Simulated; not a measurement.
All numbers below come from DFT r2SCAN, scalar-relativistic, plane waves, PAW. Settings: cutoff 500 eV, Γ-centred meshes no coarser than 0.19 Å⁻¹ for metals and 0.3 Å⁻¹ for insulators (2π included), Gaussian smearing.

Temperature and zero-point effects are left out. Only the structures computed here compete, so a lower one can exist. The k mesh leaves about 4 meV/atom of noise in metals. No run is spin-polarised.

(1) Which of these relaxed structures of CuSe2 is the lowest in energy?
A.

Space group Pa-3 (No. 205). a = 6.132 Å, b = 6.132 Å, c = 6.132 Å, α = 90.00°, β = 90.00°, γ = 90.00°
```json
{"atom": "Cu", "site": "4a", "symmetry": ".-3.", "x": "0.0000", "y": "0.0000", "z": "0.0000"}
{"atom": "Se", "site": "8c", "symmetry": ".3.", "x": "0.3900", "y": "0.3900", "z": "0.3900"}
```

B.

Space group Pnnm (No. 58). a = 5.043 Å, b = 6.175 Å, c = 3.769 Å, α = 90.00°, β = 90.00°, γ = 90.00°
| atom | site | symmetry | x | y | z |
| --- | --- | --- | --- | --- | --- |
| Cu | 2a | ..2/m | 0.0000 | 0.0000 | 0.0000 |
| Se | 4g | ..m | 0.1849 | 0.3856 | 0.0000 |

Results:

(1) B. The Pnnm (No. 58) one; the other lies 8 meV/atom higher.

Time and hardware: 5 of the runs behind this (r2SCAN cell relaxation) took 28 s to 10 min of wall time each (median 77 s), on 1 to 4 threads of Arm Neoverse V1 or Intel Xeon Platinum 8259CL (Skylake/Cascade Lake), where recorded. Some hosts were shared, so the times are rough. The program was a development build.
